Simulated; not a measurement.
## Generalised stacking fault in Ti$_{2}$AlN

The calculation used DFT PBE, scalar-relativistic, plane waves, PAW. Cutoff 420 eV, Γ-centred 15×15×3 k-points, Gaussian smearing of 0.15 eV. No spin polarisation. Energies are free energies at this smearing, counted from the undisturbed cell; pressure is positive in compression.

The undisturbed cell (relaxed at this level; with this scan's settings it stands at 0.1 GPa; it needn't be the usual structure):

```
Ti Al N
1.0
    -2.99348    0.00000    0.00000
    -1.49674   -2.59243    0.00000
     0.00000    0.00000   13.64578
Ti Al N
4 2 2
Direct
  0.33333 0.33333 0.91757
  0.66667 0.66667 0.41757
  0.66667 0.66667 0.74723
  0.33333 0.33333 0.24723
  0.33333 0.33333 0.58240
  0.66667 0.66667 0.08240
  0.00000 0.00000 0.83240
  0.00000 0.00000 0.33240
```

The cut lies on the cell's a–b face, a (0 0 1) plane (indices in the standard cell, whose axes needn't be the Cartesian ones shown) of area 7.76 Å², between layers 2.25 Å apart. Vector c is tilted by f times 1·a + 1·b (length 5.185 Å) with the atoms' Cartesian places fixed: one unrelaxed fault a cell. The cell is metallic on the mesh throughout.

**Question.** Over the sampled range (0.0000 to 0.9167), is the undisturbed cell the lowest point?

**Answer.** Yes, every other sampled point lies higher.

The scan:

```tsv
f	γ (mJ/m²)
0.0000	0
0.0833	262
0.1667	727
0.2500	911
0.3333	801
0.4167	1085
0.5000	2041
0.5833	3288
0.6667	3896
0.7500	3149
0.8333	1588
0.9167	388
```

Cost: 12 runs of about 15 core-minutes in all, on Arm Neoverse V1 (shared hosts).